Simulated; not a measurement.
Crystal: CsFe2As2.

```
CELL_PARAMETERS angstrom
-1.83584 1.83584 8.00644
1.83584 -1.83584 8.00644
1.83584 1.83584 -8.00644
ATOMIC_POSITIONS crystal
Cs 0.00000 0.00000 0.00000
As 0.34437 0.34437 0.00000
As 0.65563 0.65563 0.00000
Fe 0.25000 0.75000 0.50000
Fe 0.75000 0.25000 0.50000
```

The cell is a database's computed one.

Base run:

- Program: an electronic-structure code
- Functional: PBE
- Potentials or basis: built-in PAW
- Cutoff: 420 eV (not typed: the program's choice for these potentials)
- k mesh: 9 × 9 × 9
- Occupations: fermi-dirac, width 0.05 eV
- Spin: collinear spin, ferromagnetic start
- Starting moments: [0.0, 0.0, 0.0, 4.5, 4.5] μB
- Fixed moment: 9 μB

Its results: pressure 17.7 GPa; site moments Cs +0.11; As +0.34; Fe +3.32 μB; largest force 2.163 eV/Å.

Problem. The run is repeated on the same cell with these changes: fixed moment from 9 μB to 1.5 μB; moments at the start from [0.0, 0.0, 0.0, 4.5, 4.5] to [0.0, 0.0, 0.0, 0.75, 0.75]. What comes out?

Solution. Pressure -0.7 GPa; site moments Cs -0.02; As -0.08; Fe +0.92 μB; largest force 0.827 eV/Å.

Caveats: the total moment is fixed, so each spin has its own Fermi level; only a ferromagnetic start was run, and an antiferromagnetic order may lie lower in energy; the thresholds are loose for stress; forces of over 1 eV/Å show positions far from the minimum, so gaps and moduli don't describe the material at rest (some runs).

Time and hardware: of two timed runs behind this (PBE single point; inputs of 5 atoms), the shorter took 31 s of wall time and the longer 50 s, on 2 threads of Arm Neoverse V1. Launch command: `dft run input.yaml --threads 2 --pin off --max-ram 5632MiB --backend cpu --events-out ev --progress --plain --runs-dir out`. The hosts were shared, so the times are rough. The program was a development build.
